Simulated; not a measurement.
# GaP (F-43m): settings compared, part 3 of 3

### Step 5. Phonons, PBE

Contents of input.yaml:

```yaml
crystal:
  lattice:
    - [0.0, 2.72525, 2.72525]
    - [2.72525, 0.0, 2.72525]
    - [2.72525, 2.72525, 0.0]
  atoms:
    - { symbol: Ga, position: [0.0, 0.0, 0.0] }
    - { symbol: P, position: [0.75, 0.75, 0.75] }
hamiltonian:
  xc: pbe
  pseudopotentials: { kind: paw }
kpoints:
  mp_grid: { grid: [6, 6, 6] }
scf:
  occupations: { method: fixed }
phonons:
  method: dfpt
  dielectric: true
  rigid_motions: translations
  qmesh: [2, 2, 2]
  temperatures: { t_max: 1000, t_step: 100 }
  qpath:
    path:
      - [[0.0, 0.0, 0.0], [0.5, 0.0, 0.5], [0.5, 0.25, 0.75], [0.375, 0.375, 0.75], [0.0, 0.0, 0.0], [0.5, 0.5, 0.5], [0.625, 0.25, 0.625], [0.5, 0.25, 0.75], [0.5, 0.5, 0.5], [0.375, 0.375, 0.75]]
      - [[0.625, 0.25, 0.625], [0.5, 0.0, 0.5]]
    npoints: 8
```

Potentials or basis: built-in PAW.

Started as:

```sh
dft run input.yaml --threads 2 --pin off --max-ram 5632MiB --backend cpu --events-out ev --progress --plain --runs-dir out
```

The log of the run:

```text
Warning: phonons: the dynamical matrix that this run interpolates holds no multipole term above the dipole-dipole one, and a site of this crystal is no centre of inversion, so its interpolated transverse optical and acoustic branches and sound speeds can stay off near Gamma, and the density of states and the thermodynamics with them. What a run solves at a wave vector of phonons.qpoints, Gamma apart, where the deck admits one, is free of this, and under fd what a larger phonons.supercell samples
Warning: RAYON_NUM_THREADS=2 ignored (pool sized by the plan → 2); use --threads N
Engine: dft, x86_64-unknown-linux-gnu
Pseudopotentials: kind: paw
Pseudopotential: Ga, paw, valence charge 13, recommended cutoff 420 eV (normal), Ga.paw
Pseudopotential: P, paw, valence charge 5, recommended cutoff 420 eV (normal), P.paw
Functional definition: PBE
  parameter kappa = 0.804
  parameter beta = 0.06672455060314922
  exchange = pbe_x(kappa = kappa, mu = beta*pi^2/3)
  correlation = pbe_c(beta = beta)
Crystal: 2 atoms, lattice volume = 40.481 Å³
[... 109 lines left out ...]
      ω (cm⁻¹)  modes    IR ((D/Å)²/amu)
        358.00      2             9.9230
        391.62      1             4.9615
  optical modes at Γ + LO–TO along q̂ = [0.0000, 0.0000, 1.0000]:
      ω (cm⁻¹)  modes    IR ((D/Å)²/amu)
        358.00      2             9.9230
        391.62      1             4.9615
--- Phonons (arbitrary-q DFPT): 3 irreducible q on the 2×2×2 mesh ---
  q = [0.0000, 0.0000, 0.0000] (star 1, of the zone-centre solve; hermiticity 6.43e-7, symmetrization 6.19e-14): -0.00 -0.00 0.00 358.00 358.00 358.00
  q = [0.0000, 0.0000, -0.5000] (star 4, 2 solved perturbations on 68 of 216 k-point pairs; hermiticity 3.03e-7, symmetrization 4.27e-13): 77.31 77.31 230.71 355.81 355.81 365.67
  q = [0.0000, -0.5000, -0.5000] (star 3, 4 solved perturbations in 152 linear systems a pass and spin channel, the states on 46 of 216 k-point pairs; hermiticity 2.31e-8, symmetrization 2.41e-13): 99.37 99.37 248.96 356.08 356.08 361.24
  sum rule: each row above includes the acoustic sum rule's correction from the zone centre's row sums; it moved no ω² by more than (0.51 cm⁻¹)²
  mesh force constants: q→R imaginary residual 4.43e-17; ASR residual 2.928e-5 → 0.000e0 eV/Å²; symmetrization residual 7.105e-15 eV/Å²
  interpolated dispersion: 83 rows × 6 modes
  density of states and harmonic sums: on the 20×20×20 q-mesh, interpolated from the force constants of a 2×2×2 supercell (with the dipole–dipole term)
  largest difference from the sums on the solved wave vectors: F 5.84e-2 eV, S 9.07e-5 and C_V 3.22e-5 eV/K
  zero-point energy: 0.091555 eV/cell   skipped modes (ω ≤ 0): 3   left out of the sums: 6.25e-5 of the cell's modes: C_V's classical limit lies that fraction below 3 k_B per atom; for a crystal, a wire or a layer, F and S can be off by more, and a phonons.interpolated_qmesh denser along its periods is the remedy for the sampling
```

optical_modes.tsv:

```text
# format = dft-optical-modes/1
# cell_volume_ang3 = 4.048079570940625e1
[... 9 lines left out ...]
0e0	1e0	0e0	3.916169921381393e2	1	4.961517470994897e0	2.244319041643219e-36	6.9473385496081215e-19	1.6460974556995324e-35	2.1505638025301702e-1	5.095530581080013e-18	1.2073313924550426e-34
0e0	0e0	1e0	3.5799752352255155e2	2	9.923034941989796e0	2.1505638025301707e-1	3.473895461961791e-18	-4.472964137645301e-18	2.1505638025301702e-1	1.9100842910219443e-16	1.6974259193480765e-31
0e0	0e0	1e0	3.916169921381393e2	1	4.961517470994897e0	1.8284604378000765e-35	-1.494102505633696e-33	1.9829828117992633e-18	1.2208862993102246e-31	-1.6203684402942387e-16	2.1505638025301702e-1
```

phbands.tsv:

```text
# q_distance	omega_0_inv_cm	omega_1_inv_cm	omega_2_inv_cm	omega_3_inv_cm	omega_4_inv_cm	omega_5_inv_cm	omega_0_thz	omega_1_thz	omega_2_thz	omega_3_thz	omega_4_thz	omega_5_thz
[... 82 lines left out ...]
7.145144	97.549013	125.844425	238.931506	349.039691	355.921135	367.031601	2.924446	3.772721	7.162986	10.463947	10.670247	11.003331
7.196090	98.220584	117.719036	242.383674	350.780694	355.973080	365.706103	2.944579	3.529128	7.266480	10.516141	10.671804	10.963593
7.247035	98.731944	110.401840	245.188853	352.524767	356.017934	364.314645	2.959909	3.309764	7.350577	10.568427	10.673149	10.921878
7.297981	99.091116	104.530606	247.258881	354.162742	356.052457	362.940060	2.970677	3.133749	7.412635	10.617532	10.674184	10.880669
7.348927	99.304123	100.705723	248.528190	355.499607	356.074196	361.764422	2.977063	3.019082	7.450688	10.657610	10.674836	10.845425
7.399873	99.374704	99.374704	248.955933	356.081615	356.081615	361.236532	2.979179	2.979179	7.463511	10.675058	10.675058	10.829599
```

It took 56 s on 2 threads of Intel Xeon at 2.50GHz (Skylake/Cascade Lake), shared host; peak memory 0.51 GiB.

What came out:

```yaml
Free_energy: -4539.5342 eV
Band_gap_on_the_k_mesh: 1.65 eV, indirect (least direct gap 1.83 eV)
Electronic_dielectric_tensor_diagonal: 10.37
Born_charges_mean_of_the_diagonal: Ga +2.15; P -2.15 e
Highest_phonon_frequency_LO-TO_splitting_left_out: 366 cm⁻¹
Static_dielectric_tensor_diagonal: 12.41
```

Phonon frequencies in cm⁻¹ (negative: imaginary):
```csv
q point,frequencies
"(0.000, 0.000, 0.000)",0 0 0 358 358 358
"(0.000, 0.000, -0.500)",77 77 231 356 356 366
"(0.000, -0.500, -0.500)",99 99 249 356 356 361
```

Electronic dielectric tensor:
```
10.37  0.00  0.00
 0.00 10.37  0.00
 0.00  0.00 10.37
```

Born effective charge tensors (e):
atom 1, Ga
```
2.15 0.00 0.00
0.00 2.15 0.00
0.00 0.00 2.15
```
atom 2, P
```
-2.15  0.00  0.00
 0.00 -2.15  0.00
 0.00  0.00 -2.15
```

Static dielectric tensor, electrons and zone-centre modes:
```
12.41  0.00  0.00
 0.00 12.41  0.00
 0.00  0.00 12.41
```

Caveat: the q mesh is small, so phonon branches between its points and thermal values are rough.

### Step 6. Band structure, r2SCAN, spin-orbit coupling, no magnetisation

Contents of input.yaml:

```yaml
crystal:
  lattice:
    - [0.0, 2.72525, 2.72525]
    - [2.72525, 0.0, 2.72525]
    - [2.72525, 2.72525, 0.0]
  atoms:
    - { symbol: Ga, position: [0.0, 0.0, 0.0] }
    - { symbol: P, position: [0.75, 0.75, 0.75] }
hamiltonian:
  xc: r2scan
  pseudopotentials: { kind: paw_fr }
magnetization:
  noncollinear: true
  spin_orbit: true
kpoints:
  mp_grid: { grid: [6, 6, 6] }
  band_path:
    path:
      - [[0.0, 0.0, 0.0], [0.5, 0.0, 0.5], [0.5, 0.25, 0.75], [0.375, 0.375, 0.75], [0.0, 0.0, 0.0], [0.5, 0.5, 0.5], [0.625, 0.25, 0.625], [0.5, 0.25, 0.75], [0.5, 0.5, 0.5], [0.375, 0.375, 0.75]]
      - [[0.625, 0.25, 0.625], [0.5, 0.0, 0.5]]
    npoints: 14
scf:
  occupations: { method: fermi_dirac, width: 0.05 }
  n_extra_bands: 6
output:
  forces: true
  stress: true
  eigenvalues: true
  fatbands: true
  write_density: true
  write_potential: true
  elf: true
  volumetric_format: npy
```

Potentials or basis: built-in PAW.

Started as:

```sh
dft run input.yaml --threads 2 --pin off --max-ram 5632MiB --backend cpu --events-out ev --progress --plain --runs-dir out
```

The log of the run:

```text
Warning: RAYON_NUM_THREADS=2 ignored (pool sized by the plan → 2); use --threads N
scf.n_extra_bands = 6 over 18 filled bands (N_el = 18.0): the run solves 24 bands
Engine: dft, x86_64-unknown-linux-gnu
Pseudopotentials: kind: paw_fr
Pseudopotential: Ga, paw_fr, valence charge 13, recommended cutoff 500 eV (meta_gga), Ga.paw#standard-fr
Pseudopotential: P, paw_fr, valence charge 5, recommended cutoff 500 eV (meta_gga), P.paw#standard-fr
Functional definition: r2SCAN
  parameter k0 = 0.174
  parameter k1 = 0.065
  parameter a1 = 4.9479
[... 53 lines left out ...]
  E_ewald      = -1312.644944
  E_core_change = -0.729939  (= ΣΔE_core)
  E_smearing   = -0.000000  (= −TS)
  E_closure    = 0.000000  (closes the sum)
  Σ components = -4547.756545   (vs F -4547.756545, Δ=0.00e0)
--- Forces (eV/Å), atoms counted from 1 ---
  atom   1  Ga    -0.00000000     0.00000000     0.00000000
  atom   2  P      0.00000000    -0.00000000    -0.00000000
  max |Σ_I F_I| component: 1.02e-16 eV/Å
--- Stress (GPa, compression-positive) ---
        0.058349       0.000000      -0.000000
       -0.000000       0.058349       0.000000
       -0.000000       0.000000       0.058349
  P = ⅓ Tr σ = 0.0583 GPa (0.583 kbar)
--- Band table (eV; the first three rows and the last of 16) ---
  k-point 0: bands = ["-8.3243", "-8.3243", "-8.3243", "-8.3243", "-7.9082", "-7.9082", "-7.8323", "-7.8323", "-7.8323", "-7.8323", "-6.1210", "-6.1210", "6.8502", "6.8502", "6.9314", "6.9314", "6.9314", "6.9314", "9.2703", "9.2703", "10.9645", "10.9645", "11.1285", "11.1285"]
  k-point 1: bands = ["-8.3309", "-8.3309", "-8.3253", "-8.3186", "-7.9118", "-7.9118", "-7.8413", "-7.8413", "-7.8297", "-7.8222", "-5.7453", "-5.7453", "4.4916", "4.4916", "6.4880", "6.4880", "6.5452", "6.5495", "9.7311", "9.7311", "11.5962", "11.5962", "11.6995", "11.7015"]
  k-point 2: bands = ["-8.3452", "-8.3452", "-8.3212", "-8.3146", "-7.9126", "-7.9126", "-7.8553", "-7.8553", "-7.8159", "-7.8085", "-4.7527", "-4.7527", "1.5430", "1.5430", "5.9226", "5.9226", "5.9860", "5.9897", "9.1795", "9.1795", "12.0032", "12.0032", "12.0768", "12.0789"]
  k-point 15: bands = ["-8.3971", "-8.3479", "-8.2943", "-8.2851", "-7.9671", "-7.8755", "-7.8392", "-7.8316", "-7.8205", "-7.8055", "-2.9533", "-2.9511", "0.0984", "0.1078", "3.3873", "3.4031", "3.4991", "3.5426", "10.6734", "10.6983", "10.8855", "10.8979", "14.9361", "14.9632"]
```

bands.tsv:

```text
[... 163 lines left out ...]
```

fatbands.tsv:

```text
# ik	k_distance	band	e_minus_ef	ga0_l0_4S_j1half	ga0_l1_4P_j1half	ga0_l1_4P_j3half	ga0_l2_3D_j3half	ga0_l2_3D_j5half	p1_l0_3S_j1half	p1_l1_3P_j1half	p1_l1_3P_j3half
# fermi_ev = 7.855065
# lock_threshold_ev = 1e-12
# [0, 0, 0] at k_distance = 0.000000
# [0.5, 0, 0.5] at k_distance = 1.152772
# [0.5, 0.25, 0.75] at k_distance = 1.729158
# [0.375, 0.375, 0.75] at k_distance = 2.136725
# [0, 0, 0] at k_distance = 3.359425
# [0.5, 0.5, 0.5] at k_distance = 4.357755
# [0.625, 0.25, 0.625] at k_distance = 5.063681
# [0.5, 0.25, 0.75] at k_distance = 5.471247
# [0.5, 0.5, 0.5] at k_distance = 6.286380
# [0.375, 0.375, 0.75] at k_distance = 6.992306
# [0.625, 0.25, 0.625] at k_distance = 6.992306
# [0.5, 0, 0.5] at k_distance = 7.399873
# jumps = 127
# n_points = 142
0	0.000000	0	-16.179352	0.000000	0.000000	0.000094	0.978456	0.011652	0.000000	0.000000	0.009620
0	0.000000	1	-16.179352	0.000000	0.000000	0.000094	0.978456	0.011652	0.000000	0.000000	0.009620
0	0.000000	2	-16.179352	0.000000	0.000000	0.000094	0.978456	0.011652	0.000000	0.000000	0.009620
0	0.000000	3	-16.179352	0.000000	0.000000	0.000094	0.978456	0.011652	0.000000	0.000000	0.009620
0	0.000000	4	-15.763232	0.000000	0.000155	0.000000	0.000000	0.985012	0.000000	0.014682	0.000000
0	0.000000	5	-15.763232	0.000000	0.000155	0.000000	0.000000	0.985012	0.000000	0.014682	0.000000
[... 2051 lines left out ...]
85	5.092793	17	-3.319855	0.000310	0.089604	0.222100	0.001338	0.003439	0.000115	0.245034	0.434234
85	5.092793	18	1.536598	0.145405	0.147778	0.203974	0.001240	0.001695	0.125842	0.040326	0.167278
85	5.092793	19	1.543320	0.144594	0.086517	0.268394	0.000986	0.001939	0.126790
```

Run time: 44 s. Hardware: 2 threads of Intel Xeon at 2.50GHz (Skylake/Cascade Lake), shared host; peak memory 0.59 GiB.

What came out:

```yaml
Free_energy: -4547.7565 eV
Pressure: 0.1 GPa
Band_gap_on_the_k_mesh: 1.88 eV, indirect (least direct gap 2.34 eV)
Band_gap_along_the_path: 1.81 eV, indirect (least direct gap 2.34 eV)
```

Levels at the corners of the path, in eV from the valence-band top:
| point | band 14 | band 15 | band 16 | band 17 | band 18 | band 19 | band 20 | band 21 | band 22 | band 23 |
| --- | --- | --- | --- | --- | --- | --- | --- | --- | --- | --- |
| Γ | -0.08 | 0.00 | 0.00 | 0.00 | 0.00 | 2.34 | 2.34 | 4.03 | 4.03 | 4.20 |
| X | -6.99 | -2.84 | -2.84 | -2.82 | -2.82 | 1.88 | 1.88 | 2.06 | 2.06 | 11.23 |
| W | -6.76 | -3.75 | -3.73 | -3.60 | -3.55 | 5.00 | 5.01 | 5.25 | 5.28 | 6.47 |
| K | -6.76 | -4.12 | -4.10 | -2.38 | -2.38 | 2.44 | 2.44 | 5.15 | 5.15 | 8.72 |
| Γ | -0.08 | 0.00 | 0.00 | 0.00 | 0.00 | 2.34 | 2.34 | 4.03 | 4.03 | 4.20 |
| L | -6.88 | -1.23 | -1.23 | -1.17 | -1.17 | 2.01 | 2.01 | 4.98 | 4.98 | 5.04 |
| U | -6.76 | -4.12 | -4.10 | -2.38 | -2.38 | 2.44 | 2.44 | 5.15 | 5.15 | 8.72 |
| W | -6.76 | -3.75 | -3.73 | -3.60 | -3.55 | 5.00 | 5.01 | 5.25 | 5.28 | 6.47 |
| L | -6.88 | -1.23 | -1.23 | -1.17 | -1.17 | 2.01 | 2.01 | 4.98 | 4.98 | 5.04 |
| K | -6.76 | -4.12 | -4.10 | -2.38 | -2.38 | 2.44 | 2.44 | 5.15 | 5.15 | 8.72 |
| U | -6.76 | -4.12 | -4.10 | -2.38 | -2.38 | 2.44 | 2.44 | 5.15 | 5.15 | 8.72 |
| X | -6.99 | -2.84 | -2.84 | -2.82 | -2.82 | 1.88 | 1.88 | 2.06 | 2.06 | 11.23 |

Caveat: the k mesh misses the band edges, so the gap on the mesh is wider than the one along the path; the PAW data sets come from PBE, with cores solved anew for the run's functional, which leaves a small shift of forces and pressure.

### Step 7. Overview

```csv
task,level,spin,k mesh,cutoff (eV),smearing,points for each segment of the path,q mesh,mesh quality,gap on the mesh (eV),pressure (GPa)
band structure,B3LYP,off,4 × 4 × 4,420,fermi-dirac 0.05 eV,4,-,coarse,2.90,4.2
band structure,PBEsol0,off,4 × 4 × 4,420,fermi-dirac 0.05 eV,4,-,coarse,2.88,-1.2
Born charges and dielectric tensor,LDA,off,8 × 8 × 8,420,fixed,-,-,not flagged,1.49,-
phonons,PBE,off,6 × 6 × 6,420,fixed,8,2 × 2 × 2,not flagged,1.65,-
band structure,r2SCAN,"SOC, no magnetisation",6 × 6 × 6,500,fermi-dirac 0.05 eV,14,-,not flagged,1.88,0.1
```

Alike in all rows: potentials or basis built-in PAW; cell as given.

Caveats: some runs use coarse meshes; the PAW data sets come from PBE, with cores solved anew for the run's functional, which leaves a small shift of forces and pressure (some runs); the thresholds are loose for stress (some runs); the k mesh misses the band edges, so the gap on the mesh is wider than the one along the path (some runs).

Absolute energies hang on the potentials; compare differences alone.

### Step 8. Comparison with measurements

Step 4. Measured gap of GaP: 2.34 eV (indirect; 10 K; quoted in “Stacking defects in GaP nanowires: Electronic structure and optical properties”, 2018, arxiv:1810.01194). This calculation gives 1.49 eV (-0.85 eV). Spin-orbit coupling on Ga is left out. The value is that of LDA on a finite k mesh, which can miss the band edges, without temperature or zero-point motion. Semilocal functionals fall short of measured gaps as a rule.

Step 5. Measured gap of GaP: 2.34 eV (indirect; 10 K; quoted in “Stacking defects in GaP nanowires: Electronic structure and optical properties”, 2018, arxiv:1810.01194). This calculation gives 1.65 eV (-0.69 eV). Spin-orbit coupling on Ga is left out. The value is that of PBE on a finite k mesh, which can miss the band edges, without temperature or zero-point motion. Semilocal functionals fall short of measured gaps as a rule.

Step 6. Measured gap of GaP: 2.34 eV (indirect; 10 K; quoted in “Stacking defects in GaP nanowires: Electronic structure and optical properties”, 2018, arxiv:1810.01194). This calculation gives 1.81 eV (-0.53 eV). The value is that of r2SCAN, without temperature or zero-point motion.
